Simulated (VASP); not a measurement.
The system is CsMg3.

```
CELL_PARAMETERS angstrom
3.75260 0.00000 0.00000
0.00000 4.90076 0.00000
0.00000 0.00000 8.43452
ATOMIC_POSITIONS crystal
Cs 0.50000 0.00000 0.13759
Mg 0.50000 0.50000 0.74904
Mg 0.00000 0.50000 0.44918
Mg 0.00000 0.00000 0.66419
```

The cell comes from a database or a generator and needn't be the stable form of this composition.

* Program: VASP 6.6.1
* Task: relaxation of cell and atoms
* Functional: vdW-DF-cx
* Potentials or basis: VASP PAW PBE potentials, release 64 (Cs_sv, Mg)
* Cutoff: 600 eV
* k mesh: 5 × 5 × 3
* Occupations: fermi-dirac, width 0.05 eV
* Spin: no spin polarisation

At the start: pressure -0.4 GPa; volume 38.78 Å³/atom.

Task: How do energy, volume and symmetry change on relaxing?

Result: Over 14 steps the energy falls by 13.8 meV/atom and the volume is 36.43 Å³/atom (-6.1 %); space group Pmm2 (No. 25, to 0.05 Å).

Step by step:
```csv
step,energy change (eV),largest force (eV/Å),pressure (GPa),volume (Å³)
1,0.0000,0.0926,-0.40,155.12
2,-0.0227,0.0771,-0.29,152.96
3,-0.0413,0.0895,-0.05,149.25
4,-0.0415,0.0977,-0.01,148.72
5,-0.0415,0.0956,-0.01,148.85
6,-0.0433,0.0813,-0.02,148.63
7,-0.0473,0.0390,-0.04,147.96
8,-0.0502,0.0838,-0.06,146.56
9,-0.0521,0.0637,0.05,145.33
10,-0.0523,0.0641,0.09,144.84
11,-0.0539,0.0521,0.01,145.60
12,-0.0541,0.0450,-0.03,146.08
13,-0.0549,0.0229,0.00,145.87
14,-0.0551,0.0175,0.03,145.71
```

Final structure:
```cif
data_structure
_symmetry_space_group_name_H-M 'P 1'
_symmetry_Int_Tables_number 1
_cell_length_a 3.6010
_cell_length_b 5.1181
_cell_length_c 7.9059
_cell_angle_alpha 90.000
_cell_angle_beta 90.000
_cell_angle_gamma 90.000
_cell_volume 145.71
loop_
_atom_site_label
_atom_site_type_symbol
_atom_site_fract_x
_atom_site_fract_y
_atom_site_fract_z
_atom_site_occupancy
Cs1 Cs 0.50000 0.00000 0.13746 1
Mg1 Mg 0.50000 0.50000 0.75760 1
Mg2 Mg 0.00000 0.50000 0.44474 1
Mg3 Mg 0.00000 0.00000 0.66020 1
```

Caveat: the PAW data sets were made with another functional, which shifts forces and pressure a little.

The vdW-DF-cx cell relaxation behind this (4 atoms in its input) took 16 min of wall time on one MPI rank of Intel Xeon 6975P-C (Granite Rapids). The command was `mpirun -np 1 vasp_std > vasp.out`. The host was shared, so the time is rough.
